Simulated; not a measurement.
Set up this calculation, as the native input.

- Task: single point
- Functional: PBE
- Potentials or basis: built-in PAW
- Cutoff: 300 eV
- Density cutoff: 1200 eV
- k mesh: 7 × 7 × 7
- Occupations: fermi-dirac, width 0.05 eV
- Spin: no spin polarisation

The system is TlBiSe2.

```
CELL_PARAMETERS angstrom
2.14116 1.23620 7.58498
-2.14116 1.23620 7.58498
0.00000 -2.47240 7.58498
ATOMIC_POSITIONS crystal
Bi 0.00000 0.00000 0.00000
Tl 0.50000 0.50000 0.50000
Se 0.26120 0.26120 0.26120
Se 0.73880 0.73880 0.73880
```

The cell comes from a database or a generator and needn't be the stable form of this composition.

The input as run:

input.yaml

```yaml
crystal:
  lattice:
    - [2.1411642013, 1.236201728, 7.58498069]
    - [-2.1411642013, 1.236201728, 7.58498069]
    - [0.0, -2.472403456, 7.58498069]
  atoms:
    - { symbol: Bi, position: [0.0, 0.0, 0.0] }
    - { symbol: Tl, position: [0.5, 0.5, 0.5] }
    - { symbol: Se, position: [0.26119637, 0.26119637, 0.26119637] }
    - { symbol: Se, position: [0.73880363, 0.73880363, 0.73880363] }
hamiltonian:
  xc: pbe
  pseudopotentials: { kind: paw }
kpoints:
  mp_grid: { grid: [7, 7, 7] }
scf:
  occupations: { method: fermi_dirac, width: 0.05 }
basis:
  ecutwfc: "300 eV"
output:
  forces: true
  stress: true
  eigenvalues: true
```

Potentials or basis: built-in PAW.

The run is started by

```bash
$ dft run input.yaml --threads 2 --pin off --max-ram 5120MiB --backend cpu --events-out ev --progress --plain --runs-dir out
```

Results of the run:

```yaml
Pressure: 1.1 GPa
Largest_force: 0.102 eV/Å
Band_gap_on_the_k_mesh: 0.20 eV, direct
```

Caveat: odd divisions of the mesh miss points on the zone boundary, where band edges often lie, so the gap on the mesh can be too wide; the pressure holds a Pulay correction of +3.0 GPa for the finite cutoff; spin-orbit coupling is left out, which as a rule narrows the gap of such compounds by several tenths of an eV; the cutoff lies under the one recommended for these potentials.

Wall time 2.5 s on 2 threads of Arm Neoverse V2, on a shared host, peak memory 0.42 GiB.
